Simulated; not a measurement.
# FeN: relaxing the structure by PAW and LAPW

Aim: relax FeN (cell and atoms relaxed from 0.97 times the given volume) with PAW and LAPW. Both runs start alike, so that frozen cores can be judged against all electrons.

Method: DFT r²SCAN, scalar-relativistic.

### 1 Starting point

The structure is cubic, space group F-43m (No. 216). Conventional cell: a = 4.263 Å, b = 4.263 Å, c = 4.263 Å, α = 90.00°, β = 90.00°, γ = 90.00°. Fe (site symmetry -43m) has 4 N at 1.85 Å as nearest neighbours. N (site symmetry -43m) is surrounded by 4 Fe at 1.85 Å.

Structure file:

```
Fe N
1.0
     0.00000    2.13175    2.13175
     2.13175    0.00000    2.13175
     2.13175    2.13175    0.00000
Fe N
1 1
Direct
  0.00000 0.00000 0.00000
  0.25000 0.25000 0.25000
```

Atoms are numbered in the order of the input: Fe1, N2.

### 2 PAW with frozen cores

input.yaml reads:

```yaml
crystal:
  lattice:
    - [0.0, 2.1317459874, 2.1317459874]
    - [2.1317459874, 0.0, 2.1317459874]
    - [2.1317459874, 2.1317459874, 0.0]
  atoms:
    - { symbol: Fe, position: [0.0, 0.0, 0.0], spin: 3.0 }
    - { symbol: "N", position: [0.25, 0.25, 0.25] }
magnetization:
  spin_polarized: true
kpoints:
  mp_grid: { grid: [13, 13, 13] }
scf:
  occupations: { method: fermi_dirac, width: 0.05 }
hamiltonian:
  xc: r2scan
  pseudopotentials: { kind: paw }
output:
  forces: true
  stress: true
  efg: { contact_densities: true }
relax:
  f_tol: 0.005
  max_steps: 80
  cell: {}
```

On the command line:

```sh
> dft run input.yaml --threads 1 --pin off --max-ram 3072MiB --backend cpu --events-out ev --progress --plain --runs-dir out
```

Log (excerpt; [...] marks lines left out):

```text
[...]
Pseudopotentials: kind: paw
Pseudopotential: Fe, paw, valence charge 16, recommended cutoff 500 eV (meta_gga)
Pseudopotential: N, paw, valence charge 5, recommended cutoff 500 eV (meta_gga)
Functional definition: r2SCAN
[...]
Crystal: 2 atoms, lattice volume = 19.375 Å³
Basis set: ecut = 500 eV, 531 PW (Γ), exchange–correlation on 96×96×96 points (64 copies of the dense FFT grid, shifted against one another)
Bands: 16, of which v1, the nominal top of the filled ones, is band 11 counted from 1 (10 counted from 0)
Symmetry: 24 space group operations
Space group: F-43m (ITA 216), of the structure as read, at distance tolerance 2.7e-5 Å
Magnetic group: BNS 216.74 (UNI 1576), of the structure as read, at distance tolerance 2.7e-5 Å
k-points: 84 of 2197 (time reversal used)
[...]
Starting moments: Σ|m| = 3 μB on 1 of 2 sites
[...]
SCF iter   1: F=—  HF=-4870.042138 eV  |F-HF|=—  |Δ(HF+E_count)|=         —  Δρ=7.44e-2 (↑4.79e-2 ↓7.44e-2)  dr2=1.89e0  dr2_τ=8.70e-2  dr2_m=2.71e-1  M=3.121 μB ∫|m|=3.124 μB  β_m=1.00  ethr=3.10e-3  ⟨swp⟩=4.8  Hψ=12172  notcnv=0
[...]
SCF iter  27: F=—  HF=-4870.709601 eV  |F-HF|=—  |Δ(HF+E_count)|=  8.01e-10  Δρ=1.88e-6 (↑1.88e-6 ↓1.10e-6)  dr2=1.12e-9  dr2_τ=1.23e-11  dr2_m=1.05e-10  M=-0.000 μB ∫|m|=0.000 μB  β_m=0.30  ethr=2.99e-12  ⟨swp⟩=1.1  Hψ=7088  notcnv=0  κ⁻¹=7.0e-9(r=8)
```

### 3 The output, continued: cell and atoms relaxed from 0.97 times the given volume

The log, continued (excerpt; [...] marks lines left out):

```text
SCF iter  28: F=—  HF=-4870.709601 eV  |F-HF|=—  |Δ(HF+E_count)|=  9.55e-11  Δρ=9.50e-7 (↑4.02e-7 ↓9.50e-7)  dr2=9.24e-11  dr2_τ=3.95e-12  dr2_m=6.69e-11  M=-0.000 μB ∫|m|=0.000 μB  β_m=0.30  ethr=2.99e-12  ⟨swp⟩=3.0  Hψ=5438  notcnv=0  κ⁻¹=2.6e-9(r=8)
[...]
at 3 of the mixer's solves, the last at iteration 8, it left a direction of its history that read negative out of its fit and stepped the other way along it
WARN: the starting moments were not kept: the SCF closed with an absolute magnetisation of 3.1e-6 μB, where they sum to 3 μB in size (1 site). That is at most 0.1 of that sum. Measured as dr2_m measures the in/out step, that magnetisation stands 1.0e-11 eV from none, at or under the [...]
relax step   1: F+E_penalty+E_count = -4870.70960097 eV  Δ(F+E_penalty+E_count) = +0.000e0 eV  max|allowed force component| = 2.031e-17 eV/Å  Δτ_max = 0.0000 Å  P = -12.864 GPa  Ω = 19.375 Å³  (30 SCF iters, dr2 threshold 1.00e-7 eV, accepted)
[...]
relax step   2: F+E_penalty+E_count = -4870.74005288 eV  Δ(F+E_penalty+E_count) = -3.045e-2 eV  max|allowed force component| = 3.787e-17 eV/Å  Δτ_max = 0.0000 Å  P = -6.442 GPa  Ω = 18.881 Å³  energy of the carried Pulay correction = +4.992e-4 eV  (14 SCF iters, dr2 threshold 2.00e-7 eV, accepted)
Crystal: 2 atoms, lattice volume = 18.411 Å³
Basis set: ecut = 500 eV, 459 PW (Γ), exchange–correlation on 96×96×96 points (64 copies of the dense FFT grid, shifted against one another)
[...]
SCF iter  11: F=—  HF=-4870.749370 eV  |F-HF|=—  |Δ(HF+E_count)|=   1.87e-7  Δρ=3.93e-6 (↑3.60e-6 ↓3.93e-6)  dr2=4.14e-10  dr2_τ=1.08e-10  dr2_m=2.14e-9  M=-0.000 μB ∫|m|=0.000 μB  β_m=0.30  ethr=3.73e-11  ⟨swp⟩=2.4  Hψ=4675  notcnv=0  defer=91  κ⁻¹=1.6e-6(r=8)
```

### 4 The log goes on: cell and atoms relaxed from 0.97 times the given volume

Output, continued:

```text
SCF iter  12: F=—  HF=-4870.749370 eV  |F-HF|=—  |Δ(HF+E_count)|=   1.75e-9  Δρ=3.88e-6 (↑3.88e-6 ↓2.52e-6)  dr2=1.89e-9  dr2_τ=5.97e-11  dr2_m=1.19e-9  M=-0.000 μB ∫|m|=0.000 μB  β_m=0.30  ethr=1.97e-12  ⟨swp⟩=2.0  Hψ=4462  notcnv=0  defer=91  κ⁻¹=1.4e-6(r=8)
SCF iter  13: F=—  HF=-4870.749370 eV  |F-HF|=—  |Δ(HF+E_count)|=   8.28e-9  Δρ=8.35e-7 (↑8.35e-7 ↓7.62e-7)  dr2=2.14e-11  dr2_τ=5.74e-12  dr2_m=9.97e-11  M=-0.000 μB ∫|m|=0.000 μB  β_m=0.30  ethr=1.97e-12  ⟨swp⟩=2.1  Hψ=4484  notcnv=0  defer=91  κ⁻¹=1.3e-6(r=8)
SCF iter  14: F=—  HF=-4870.749370 eV  |F-HF|=—  |Δ(HF+E_count)|=   2.96e-9  Δρ=3.09e-6 (↑2.56e-6 ↓3.09e-6)  dr2=5.14e-9  dr2_τ=5.06e-11  dr2_m=5.18e-11  M=-0.000 μB ∫|m|=0.000 μB  β_m=0.57  ethr=1.00e-12  ⟨swp⟩=1.0  Hψ=7707  notcnv=0  κ⁻¹=1.9e-7(r=8)
SCF iter  15: F=-4870.749370 eV  HF=-4870.749370 eV  |F-HF|=2.73e-11  |Δ(HF+E_count)|=  5.35e-10  Δρ=2.92e-7 (↑2.92e-7 ↓1.06e-7)  dr2=5.92e-12  dr2_τ=2.36e-13  dr2_m=4.62e-12  M=-0.000 μB ∫|m|=0.000 μB  ethr=1.00e-12  ⟨swp⟩=3.0  Hψ=6159  notcnv=0
the starting moments were not kept: the SCF closed with an absolute magnetisation of 7.3e-6 μB, where they sum to 3 μB in size (1 site). That is at most 0.1 of that sum. Measured as dr2_m measures the in/out step, that magnetisation stands 5.8e-11 eV from none, at or under the dr2_threshold of 2.0e-7 eV: it is no larger than a step whose dr2_m would equal this threshold.
SCF 3 converged in 15 iterations: F = -4870.749370 eV  dr2 = 5.92e-12
relax step   3: F+E_penalty+E_count = -4870.74937001 eV  Δ(F+E_penalty+E_count) = -9.317e-3 eV  max|allowed force component| = 6.245e-17 eV/Å  Δτ_max = 0.0000 Å  P = +0.583 GPa  Ω = 18.411 Å³  energy of the carried Pulay correction = +9.872e-4 eV  (15 SCF iters, dr2 threshold 2.00e-7 eV, accepted)
[... 16 lines left out ...]
relax step   4: F+E_penalty+E_count = -4870.74939662 eV  Δ(F+E_penalty+E_count) = -2.660e-5 eV  max|allowed force component| = 5.782e-17 eV/Å  Δτ_max = 0.0000 Å  P = -0.023 GPa  Ω = 18.449 Å³  energy of the carried Pulay correction = +9.471e-4 eV  (11 SCF iters, dr2 threshold 2.00e-7 eV, accepted)
Initial wavefunctions: pseudopotential atomic-orbital guess (no wavefunctions were taken with the density)
iter 1 solved again at ethr=4.38e-8 eV; its pass at ethr=3.10e-3 eV (dr2=9.19e-6 eV) is discarded
SCF iter   1: F=—  HF=-4870.748526 eV  |F-HF|=—  |Δ(HF+E_count)|=         —  Δρ=1.56e-4 (↑1.56e-4 ↓1.55e-4)  dr2=1.17e-5  dr2_τ=3.75e-7  dr2_m=1.29e-11  M=0.000 μB ∫|m|=0.000 μB  β_m=0.30  ethr=4.38e-8  ⟨swp⟩=3.0  Hψ=20066  notcnv=0
preconditioner: auto → none  [metal: Δε(μ)=0.049 eV  Ē_g=13.618 eV  σ=0.050 eV  W_gap=0.24  n_scr=0 (ndim 8)  ℏωp=31.2 eV  f_vac=0.000  D(μ)=0.97/eV (n_scr^D=14)]
SCF iter   2: F=—  HF=-4870.748522 eV  |F-HF|=—  |Δ(HF+E_count)|=   4.30e-6  Δρ=6.55e-5 (↑6.55e-5 ↓6.54e-5)  dr2=1.29e-6  dr2_τ=1.28e-7  dr2_m=1.00e-11  M=0.000 μB ∫|m|=0.000 μB  β_m=0.49  ethr=4.38e-8  ⟨swp⟩=2.1  Hψ=3648  notcnv=0  κ⁻¹=1.0e0(r=1)
SCF iter   3: F=—  HF=-4870.748523 eV  |F-HF|=—  |Δ(HF+E_count)|=   8.55e-7  Δρ=3.10e-5 (↑3.09e-5 ↓3.10e-5)  dr2=1.96e-7  dr2_τ=3.03e-8  dr2_m=6.65e-12  M=0.000 μB ∫|m|=0.000 μB  β_m=1.00  ethr=6.14e-9  ⟨swp⟩=1.0  Hψ=2688  notcnv=0  κ⁻¹=2.8e-2(r=2)
SCF iter   4: F=—  HF=-4870.748525 eV  |F-HF|=—  |Δ(HF+E_count)|=   1.66e-6  Δρ=2.16e-5 (↑2.16e-5 ↓2.16e-5)  dr2=7.91e-8  dr2_τ=1.10e-8  dr2_m=1.59e-12  M=0.000 μB ∫|m|=0.000 μB  β_m=0.80  ethr=9.33e-10  ⟨swp⟩=2.0  Hψ=4302  notcnv=0  κ⁻¹=3.4e-3(r=3)
SCF iter   5: F=—  HF=-4870.748527 eV  |F-HF|=—  |Δ(HF+E_count)|=   1.86e-6  Δρ=1.04e-5 (↑1.03e-5 ↓1.04e-5)  dr2=8.17e-8  dr2_τ=1.00e-9  dr2_m=2.37e-13  M=0.000 μB ∫|m|=0.000 μB  β_m=1.00  ethr=3.77e-10  ⟨swp⟩=2.0  Hψ=4462  notcnv=0  κ⁻¹=4.5e-4(r=4)
SCF iter   6: F=—  HF=-4870.748527 eV  |F-HF|=—  |Δ(HF+E_count)|=   4.03e-7  Δρ=6.67e-6 (↑6.66e-6 ↓6.67e-6)  dr2=1.59e-8  dr2_τ=9.71e-10  dr2_m=1.04e-13  M=0.000 μB ∫|m|=0.000 μB  β_m=0.30  ethr=3.77e-10  ⟨swp⟩=2.3  Hψ=3497  notcnv=0  κ⁻¹=2.7e-4(r=5)
SCF iter   7: F=—  HF=-4870.748528 eV  |F-HF|=—  |Δ(HF+E_count)|=   6.86e-7  Δρ=2.58e-6 (↑2.57e-6 ↓2.58e-6)  dr2=7.92e-10  dr2_τ=1.21e-10  dr2_m=2.32e-13  M=0.000 μB ∫|m|=0.000 μB  β_m=0.30  ethr=7.56e-11  ⟨swp⟩=2.1  Hψ=4476  notcnv=0  κ⁻¹=2.0e-5(r=6)
SCF iter   8: F=—  HF=-4870.748528 eV  |F-HF|=—  |Δ(HF+E_count)|=   7.21e-8  Δρ=1.50e-6 (↑1.48e-6 ↓1.50e-6)  dr2=3.75e-10  dr2_τ=1.53e-11  dr2_m=1.19e-13  M=0.000 μB ∫|m|=0.000 μB  β_m=0.39  ethr=3.77e-12  ⟨swp⟩=3.1  Hψ=4869  notcnv=0  κ⁻¹=3.8e-6(r=7)
SCF iter   9: F=—  HF=-4870.748528 eV  |F-HF|=—  |Δ(HF+E_count)|=   1.50e-8  Δρ=6.44e-7 (↑6.43e-7 ↓6.44e-7)  dr2=6.83e-11  dr2_τ=3.20e-12  dr2_m=1.74e-14  M=-0.000 μB ∫|m|=0.000 μB  β_m=0.74  ethr=1.79e-12  ⟨swp⟩=3.1  Hψ=4887  notcnv=0  κ⁻¹=1.5e-6(r=8)
SCF iter  10: F=—  HF=-4870.748528 eV  |F-HF|=—  |Δ(HF+E_count)|=  8.82e-11  Δρ=7.26e-8 (↑7.26e-8 ↓7.22e-8)  dr2=1.34e-12  dr2_τ=1.55e-14  dr2_m=1.35e-15  M=-0.000 μB ∫|m|=0.000 μB  β_m=0.64  ethr=1.00e-12  ⟨swp⟩=2.3  Hψ=3657  notcnv=0  κ⁻¹=1.4e-7(r=8)
SCF iter  11: F=—  HF=-4870.748528 eV  |F-HF|=—  |Δ(HF+E_count)|=  3.73e-11  Δρ=4.11e-8 (↑4.11e-8 ↓4.08e-8)  dr2=5.32e-13  dr2_τ=1.35e-14  dr2_m=1.58e-16  M=-0.000 μB ∫|m|=0.000 μB  β_m=0.30  ethr=1.00e-12  ⟨swp⟩=1.0  Hψ=2688  notcnv=0  κ⁻¹=5.4e-7(r=8)
SCF iter  12: F=-4870.748528 eV  HF=-4870.748528 eV  |F-HF|=9.09e-13  |Δ(HF+E_count)|=  1.91e-11  Δρ=2.38e-8 (↑2.16e-8 ↓2.38e-8)  dr2=3.66e-13  dr2_τ=2.67e-15  dr2_m=4.20e-16  M=0.000 μB ∫|m|=0.000 μB  ethr=1.00e-12  ⟨swp⟩=4.0  Hψ=10429  notcnv=0
the starting moments were not kept: the SCF closed with an absolute magnetisation of 6.6e-9 μB, where they sum to 3 μB in size (1 site). That is at most 0.1 of that sum. Measured as dr2_m measures the in/out step, that magnetisation stands 4.1e-17 eV from none, at or under the dr2_threshold of 2.0e-11 eV: it is no larger than a step whose dr2_m would equal this threshold.
SCF 5 converged in 12 iterations: F = -4870.748528 eV  dr2 = 3.66e-13
relax step   5: F+E_penalty+E_count = -4870.74852769 eV  Δ(F+E_penalty+E_count) = +8.689e-4 eV  max|allowed force component| = 4.770e-17 eV/Å  Δτ_max = 0.0000 Å  P = -0.047 GPa  Ω = 18.449 Å³  stress off target by 4.68e-2 GPa  SCF on the basis re-selected at this cell (its energy is not comparable with the rows above)  (12 SCF iters)
basis re-selected at this cell: Δ(F+E_penalty+E_count) = +8.689e-4 eV, ΔP = -0.024 GPa vs the last step (what re-selecting the basis moved, of the pressure what is left beyond the Pulay correction that the steps carried, after the strain that the cell walked since its last selection, with what the two solves' SCF thresholds leave and, on support functions, any second-order correction that the steps lacked; it is no measure of the basis error at this ecutwfc). This SCF's stress stands 4.68e-2 GPa from its target on what of the cell is left free (relax.cell.stress_tol is 5.00e-2 GPa) and its largest allowed force component is 4.77e-17 eV/Å (relax.f_tol is 5.00e-3 eV/Å): within both
SCF converged after 12 iterations
Stability not checked: this state was not tested for a lower state beside it, because the mixer in use, unlike msr1, does not test its closes by its own steps (another_mixer; see scf.mixing.algorithm and scf.lower_state_search)
Magnetization: 0.0000 μB (10.5000 up, 10.5000 down)
Absolute magnetization: 0.0000 μB (∫|ρ↑−ρ↓|, with the PAW one-centre terms)
Spin contamination: 0.0000 ħ² per cell (⟨S²⟩ above its minimum at these occupations)
Per-site moments (μB) at R_I (Å): [(3.7579996014490174e-10, 0.7492138542188714), (3.5562342753066135e-9, 0.7492138542188714)]
Free energy (F): -4870.748528 eV
Harris-Foulkes:  -4870.748528 eV  (|F-HF|=9.09e-13)
Internal energy: -4870.740146 eV  (E = F + TS)
E sigma→0 (E₀):  -4870.744337 eV
Entropy (-TS):   -0.008382 eV (-4.191 meV/atom)
Fermi energy:    15.269067 eV
--- Per-component energies (eV) ---
  E_band       = -269.702940
  E_kinetic    = 485.538613
  E_local      = -2572.687739  (includes V_loc(G=0)·N_el)
  E_nonlocal   = 262.793056
  E_hartree    = 1063.011020
  E_xc         = -173.603938
  E_vxc        = -253.727498  (∫ρ·V_xc dr)
  E_paw        = -1503.800351  (= ΣΔE_a)
  E_vpaw       = -334.617003  (= ΣTr[D̂ρ^β])
  E_aug_tail   = 0.000256  (compensation charges beyond the density's cutoff)
  E_vtau       = 16.975302  (kinetic-family band-sum trace: ∫τ·v_τ [+ j·A + Jᵃ·Aᵃ] dr)
  E_ewald      = -2431.672023
  E_core_change = -0.319040  (= ΣΔE_core)
  E_smearing   = -0.008382  (= −TS)
  E_closure    = 0.000000  (closes the sum)
  Σ components = -4870.748528   (vs F -4870.748528, Δ=0.00e0)
--- Forces (eV/Å), atoms counted from 1 ---
  atom   1  Fe    -0.00000000     0.00000000    -0.00000000
  atom   2  N     -0.00000000     0.00000000    -0.00000000
  max |Σ_I F_I| component: 1.82e-16 eV/Å
--- Stress (GPa, compression-positive) ---
       -0.046785       0.000000       0.000000
        0.000000      -0.046785      -0.000000
        0.000000      -0.000000      -0.046785
  P = ⅓ Tr σ = -0.0468 GPa (-0.468 kbar)
--- PAW observables at the nuclei: V_zz in 10²¹ V/m², potentials from the cell's mean, atoms counted from 1 ---
  atom   1  Fe V_zz =    +0.000000   η = 0.0000   by run symmetry: forbidden
            electrostatic potential = -3209.109747 V   contact ρ = 100479.508397 e/Å³   contact ρ_s (e/Å³): all electrons -0.000000, valence +0.000000
  atom   2  N  V_zz =    +0.000000   η = 0.0000   by run symmetry: forbidden
            electrostatic potential = -519.511517 V   contact ρ = 1412.508397 e/Å³   contact ρ_s (e/Å³): all electrons +0.000000, valence +0.000000
--- Relaxed structure (4 steps of the walk, 4 accepted, 1 SCFs on fresh bases) ---
  F+E_penalty+E_count = -4870.74852769 eV   max|allowed force component| = 4.770e-17 eV/Å   (the final SCF, on the basis selected at the relaxed cell)
  cell:  # Å, volume = 18.4495 Å³
    - [-5.987062138652318e-34, 2.0972548868550915, 2.0972548868550915]
    - [2.0972548868550915, -1.1528279224426275e-33, 2.0972548868550915]
    - [2.0972548868550915, 2.0972548868550915, -1.5222423948275578e-33]
  atoms:
    - { symbol: Fe, position: [-6.493560469728627e-35, -7.246437045929044e-35, -2.8232871607515798e-36] }
    - { symbol: N, position: [0.24999999999999997, 0.24999999999999997, 0.24999999999999997] }
```

It took 1.8 min on 1 thread of Arm Neoverse V1, shared host.

Relaxation path:

```csv
step,energy from step 1 (eV/cell),largest force component (eV/Å),pressure (GPa),volume (Å³)
1,0.0000,0.0000,-12.86,19.37
2,-0.0305,0.0000,-6.44,18.88
3,-0.0398,0.0000,0.58,18.41
4,-0.0398,0.0000,-0.02,18.45
5,-0.0389,0.0000,-0.05,18.45
```

Step 1 is the start. Step 5 repeats the geometry before on a plane-wave basis chosen anew for that cell, so the energy can jump there without any move; the table keeps such jumps.

| input's cell | before | after | change |
| --- | --- | --- | --- |
| a (Å) | 3.015 | 2.966 | -1.6 % |
| b (Å) | 3.015 | 2.966 | -1.6 % |
| c (Å) | 3.015 | 2.966 | -1.6 % |
| volume (Å³/atom) | 9.69 | 9.22 | -4.8 % |

### 5 Full-potential LAPW

Edit input.yaml of step 2 so:

```diff
@@ -16,3 +16,3 @@
   xc: r2scan
-  pseudopotentials: { kind: paw }
+  pseudopotentials: { kind: all_electron, lapw: { basis_error: 0.001 } }
 output:
@@ -20,3 +20,2 @@
   stress: true
-  efg: { contact_densities: true }
 relax:
```

On the command line:

```sh
> dft run input.yaml --threads 1 --pin off --max-ram 3072MiB --backend cpu --events-out ev --progress --plain --runs-dir out
```

Log (excerpt; [...] marks lines left out):

```text
[...]
LAPW: plane waves up to 11.405 Å⁻¹, error target 1.0e-3 eV per atom; small_component_spin mean_spin; N in spheres of 0.786 Å, 7 of its electrons in bands, Dirac shells []; Fe in spheres of 1.005 Å, 22 of its electrons in bands, Dirac shells []
[...]
Pseudopotentials: kind: all_electron
Pseudopotential: Fe, LAPW, valence charge 22, Koelling and Harmon's equation, gaussian nucleus
Pseudopotential: N, LAPW, valence charge 7, Koelling and Harmon's equation, gaussian nucleus
[... 1 set-up line as earlier in the session ...]
[...]
Crystal: 2 atoms, lattice volume = 19.375 Å³
Basis set: ecut = 495.53774583841505 eV, 531 PW (Γ), exchange–correlation at level 3
Bands: 20, of which v1, the nominal top of the filled ones, is band 15 counted from 1 (14 counted from 0)
[... 2 set-up lines as earlier in the session ...]
Magnetic group: BNS 216.74 (UNI 1576), of the structure as read, at distance tolerance 2.7e-5 Å
k-points: 84 of 2197 (time reversal used)
[...]
SCF iter   1: F=—  HF=-36131.616221 eV  |F-HF|=—  |Δ(HF+E_count)|=         —  Δρ=6.34e-2 (↑6.13e-2 ↓6.34e-2)  dr2=3.37e0  dr2_τ=5.24e-1  dr2_m=6.47e-3  M=2.861 μB ∫|m|=2.862 μB  β_m=1.00  ethr=1.16e-2  ⟨swp⟩=2.0  Hψ=20855  notcnv=0
[...]
the basis was enlarged: its passes take 2.1 MiB over the memory plan, 2 of 2 planned eigensolver slots
[...]
WARN: the starting moments were not kept: the SCF closed with an absolute magnetisation of 5.1e-6 μB, where they sum to 3 μB in size (1 site). That is at most 0.1 of that sum. Measured as dr2_m measures the in/out step, that magnetisation stands 4.7e-12 eV from none, at or under the [...]
relax step   1: F+E_penalty+E_count = -36131.47885417 eV  Δ(F+E_penalty+E_count) = +0.000e0 eV  max|allowed force component| = 3.238e-16 eV/Å  Δτ_max = 0.0000 Å  P = -12.856 GPa  Ω = 19.375 Å³  (19 SCF iters, accepted)
[...]
Starting moments: Σ|m| = 3 μB on 1 of 2 sites; this step starts from the density that it was given
[...]
SCF iter   7: F=—  HF=-36131.508766 eV  |F-HF|=—  |Δ(HF+E_count)|=   8.40e-8  Δρ=5.81e-6 (↑5.81e-6 ↓5.80e-6)  dr2=2.24e-8  dr2_τ=2.75e-8  dr2_m=3.30e-15  M=0.000 μB ∫|m|=0.000 μB  β_m=1.00  ethr=1.51e-10  ⟨swp⟩=3.0  Hψ=9926  notcnv=0  κ⁻¹=1.7e-7(r=6)
```

### 6 The log goes on: cell and atoms relaxed from 0.97 times the given volume, LAPW in place of PAW files

Output, continued (excerpt; [...] marks lines left out):

```text
SCF iter   8: F=-36131.508766 eV  HF=-36131.508766 eV  |F-HF|=3.54e-9  |Δ(HF+E_count)|=   1.76e-7  Δρ=2.33e-6 (↑2.32e-6 ↓2.33e-6)  dr2=3.25e-9  dr2_τ=1.67e-9  dr2_m=3.76e-15  M=0.000 μB ∫|m|=0.000 μB  ethr=7.74e-11  ⟨swp⟩=3.0  Hψ=9804  notcnv=0
[...]
relax step   2: F+E_penalty+E_count = -36131.50876627 eV  Δ(F+E_penalty+E_count) = -2.991e-2 eV  max|allowed force component| = 8.789e-17 eV/Å  Δτ_max = 0.0000 Å  P = -6.433 GPa  Ω = 18.882 Å³  (8 SCF iters, accepted)
[...]
relax step   4: F+E_penalty+E_count = -36131.51762190 eV  Δ(F+E_penalty+E_count) = -6.786e-5 eV  max|allowed force component| = 2.591e-16 eV/Å  Δτ_max = 0.0000 Å  P = -0.023 GPa  Ω = 18.451 Å³  (6 SCF iters, accepted)
[...]
Fermi energy:    15.402263 eV
[...]
--- Forces (eV/Å), atoms counted from 1 ---
  atom   1  Fe     0.00000000     0.00000000     0.00000000
  atom   2  N     -0.00000000    -0.00000000     0.00000000
[...]
--- Stress (GPa, compression-positive) ---
       -0.023596       0.000000       0.000000
        0.000000      -0.023596       0.000000
        0.000000       0.000000      -0.023596
  P = ⅓ Tr σ = -0.0236 GPa (-0.236 kbar)
--- Relaxed structure (4 steps of the walk, 4 accepted, 1 SCFs on fresh bases) ---
  F+E_penalty+E_count = -36131.51762476 eV   max|allowed force component| = 2.868e-16 eV/Å   (the final SCF, on the basis selected at the relaxed cell)
  cell:  # Å, volume = 18.4512 Å³
    - [-1.8852876521713686e-33, 2.0973213779447866, 2.0973213779447866]
    - [2.0973213779447866, -1.4649194594574846e-34, 2.0973213779447866]
    - [2.0973213779447866, 2.0973213779447866, -2.229225264391821e-34]
  atoms:
    - { symbol: Fe, position: [-4.705478601252629e-35, 9.50506677453031e-35, 1.0352052922755795e-35] }
    - { symbol: N, position: [0.25, 0.25, 0.25] }
```

Run time: 6.3 min. Hardware: 1 thread of Arm Neoverse V1, shared host.

The steps of the relaxation:

```csv
step,energy from step 1 (eV/cell),largest force component (eV/Å),pressure (GPa),volume (Å³)
1,0.0000,0.0000,-12.86,19.37
2,-0.0299,0.0000,-6.43,18.88
3,-0.0387,0.0000,0.59,18.41
4,-0.0388,0.0000,-0.02,18.45
5,-0.0388,0.0000,-0.02,18.45
```

Step 1 is the start. Step 5 repeats the geometry before on a plane-wave basis chosen anew for that cell, so the energy can jump there without any move; the table keeps such jumps.

| input's cell | before | after | change |
| --- | --- | --- | --- |
| a (Å) | 3.015 | 2.966 | -1.6 % |
| b (Å) | 3.015 | 2.966 | -1.6 % |
| c (Å) | 3.015 | 2.966 | -1.6 % |
| volume (Å³/atom) | 9.69 | 9.23 | -4.8 % |

### 7 Outcome

| quantity | value |
| --- | --- |
| PAW: cell | a = 2.966 Å, b = 2.966 Å, c = 2.966 Å, α = 60.00°, β = 60.00°, γ = 60.00° |
| PAW: volume | 9.225 Å³/atom |
| PAW: energy gained | 19.9 meV/atom |
| PAW: accepted moves | 3 |
| PAW: space group | F-43m → F-43m |
| LAPW: cell | a = 2.966 Å, b = 2.966 Å, c = 2.966 Å, α = 60.00°, β = 60.00°, γ = 60.00° |
| LAPW: volume | 9.226 Å³/atom |
| LAPW: energy gained | 19.4 meV/atom |
| LAPW: accepted moves | 3 |
| LAPW: space group | F-43m → F-43m |

In words: By PAW the volume changes by -4.8 % in 3 moves, and the energy falls by 19.9 meV/atom. PAW's final volume lies less than 0.01 % from LAPW's, and its energy gain differs from LAPW's by +0.5 meV/atom. LAPW took about 4 times as long as PAW (6.3 min against 1.8 min, on a shared host and with the outputs that each input asks for).
